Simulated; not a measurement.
Ni4N:

```
CELL_PARAMETERS angstrom
3.71514 0.00000 0.00000
0.00000 3.71514 0.00000
0.00000 0.00000 3.71514
ATOMIC_POSITIONS crystal
Ni 0.00000 0.50000 0.50000
Ni 0.50000 0.00000 0.50000
Ni 0.50000 0.50000 0.00000
Ni 0.00000 0.00000 0.00000
N 0.50000 0.50000 0.50000
```

The cell comes from a database or a generator and needn't be the stable form of this composition.

```yaml
Program: an electronic-structure code
Task: single point
Functional: PBE
Potentials_or_basis: built-in PAW
Cutoff: "420 eV (not typed: the program's choice for these potentials)"
k_mesh: 7 × 7 × 7
Occupations: fermi-dirac, width 0.05 eV
Spin: collinear spin, ferromagnetic start
Starting_moments: "[1.0, 1.0, 1.0, 1.0, 0.0] μB"
```

On this cell: pressure 2.3 GPa; largest force zero by symmetry; net moment 1.36 μB per cell; site moments Ni +0.23, +0.67; N +0.02 μB; band gap on the k mesh none (metal or under the smearing width).

The same run follows on a disturbed copy (atoms moved at random, drawn with an rms of 0.05 Å):

```
CELL_PARAMETERS angstrom
3.71514 0.00000 0.00000
0.00000 3.71514 0.00000
0.00000 0.00000 3.71514
ATOMIC_POSITIONS crystal
Ni 0.01290 0.49639 0.48930
Ni 0.49892 0.99907 0.49988
Ni 0.49558 0.49685 0.99510
Ni 0.00790 0.00487 0.99478
N 0.50180 0.51311 0.49166
```

What does the disturbed cell give?

The energy (extrapolated to zero smearing) moves by +8.4 meV/atom; pressure 2.8 GPa; largest force 0.982 eV/Å; net moment 1.27 μB per cell; site moments Ni +0.20, +0.21, +0.67; N +0.02 μB; band gap on the k mesh none (metal or under the smearing width).

Forces in eV/Å, atoms in the order of the input:
```
Ni  -0.976 -0.008  0.103
Ni   0.255  0.605 -0.041
Ni   0.305 -0.011 -0.175
Ni  -0.194 -0.082 -0.017
N    0.611 -0.504  0.130
```

Stress tensor (GPa, compression positive):
```
 2.67  0.15 -0.06
 0.15  3.30  0.13
-0.06  0.13  2.29
```

Of two timed runs behind this (PBE single point; inputs of 5 atoms), the shorter took 7.6 s of wall time and the longer 2 min, on 2 threads of Arm Neoverse V1. Launch command: `dft run input.yaml --threads 2 --pin off --max-ram 5120MiB --backend cpu --events-out ev --progress --plain --runs-dir out`. The hosts were shared, and the program was a development build.
